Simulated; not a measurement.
Al2O3 (C2/c), work and stress of cleavage

Method: DFT r2SCAN, scalar-relativistic, plane waves, PAW. Settings: plane waves to 500 eV, k-mesh 5×5×3 (Γ-centred), Gaussian smearing 0.05 eV. No spin polarisation. Energies are free energies at this smearing, counted from the undisturbed cell; pressure is positive in compression.

The undisturbed cell (relaxed at this level; this form isn't the usual structure):

```xyz
20
Lattice="-4.3706 -2.8526 -0.0261 2.1301 0.0000 -4.6236 4.3706 -8.5577 0.0261" Properties=species:S:1:pos:R:3 pbc="T T T"
Al    1.8663   -9.9665   -1.9376
Al    1.8663   -4.2613   -1.9376
Al   -0.6816   -5.2979   -2.6916
Al    3.6890   -8.1505   -2.6655
Al   -1.4392   -2.4453   -4.2755
Al    2.9314   -5.2979   -4.2494
Al   -1.7466   -4.2613   -0.3799
Al    2.6239   -7.1139   -0.3538
O     3.4129   -9.8608   -2.9966
O     3.4129   -4.1557   -2.9966
O     5.4955   -7.8680   -3.4444
O     1.1249   -5.0154   -3.4705
O    -1.1631   -4.1557   -3.9444
O     3.2075   -7.0082   -3.9183
O    -2.2281   -5.4036   -1.6326
O     2.1424   -8.2561   -1.6065
O     0.0598   -4.5438   -1.1587
O     0.0598  -10.2489   -1.1587
O    -2.0227   -2.5510   -0.7110
O     2.3478   -5.4036   -0.6849
```

The cut lies on the cell's a–b face, a (1 -1 0) plane (indices in the standard cell, whose axes needn't be the Cartesian ones shown) of area 24.93 Å², between layers 0.37 Å apart. Vector c is lengthened by d along the normal with the atoms' Cartesian places fixed: one unrelaxed cut a cell. The traction is positive where the two halves pull on each other.

| d (Å) | energy (J/m²) | traction (GPa) |
| --- | --- | --- |
| -0.30 | 1.08 | -84.1 |
| -0.15 | 0.23 | -33.1 |
| 0.00 | 0.00 | 0.0 |
| 0.25 | 0.42 | 29.0 |
| 0.50 | 1.30 | 39.5 |
| 0.75 | 2.32 | 40.9 |
| 1.00 | 3.31 | 37.8 |
| 1.50 | 4.94 | 27.5 |
| 2.00 | 6.06 | 17.0 |
| 3.00 | 6.96 | 3.8 |
| 4.50 | 7.19 | 0.5 |
| 6.00 | 7.22 | 0.1 |

**Question.** What are the work of separation and the cleavage stress, and do they fit the universal binding curve?

**Answer.** The energy levels off near W ≈ 7.22 J/m² (the traction is down to 0.1 GPa), the energy of the two unrelaxed faces, 3.61 J/m² each on average. The largest sampled traction is 40.9 GPa at d = 0.75 Å, and a parabola through it and its two neighbours peaks at σ_max ≈ 40.9 GPa, d ≈ 0.70 Å. The curve E = W[1 − (1 + d/ℓ)exp(−d/ℓ)] peaks in traction at d = ℓ with σ_max = W/(eℓ); with 1 J/m² per Å = 10 GPa this W and σ_max give ℓ = 0.65 Å. A parabola through that curve at the same three d peaks at 0.67 Å, against 0.70 Å here, a fair fit. The cut parts unlike faces (O and Al); in an ionic crystal that makes them polar, and the energy then depends on the thickness of the slab. The opened faces are metallic here, and spin polarisation, left out, could lower W. Real crystals break at far lower stress, because cracks concentrate it, and on the plane of lowest W, which needn't be this one.

The cut is rigid; relaxing the faces lowers these energies and usually the stresses.

The gap closes along the scan, which can put kinks into the curve.

Cost: 12 runs of about 9.7 core-minutes in all, on AMD EPYC 9R45 (Zen 5) (shared hosts).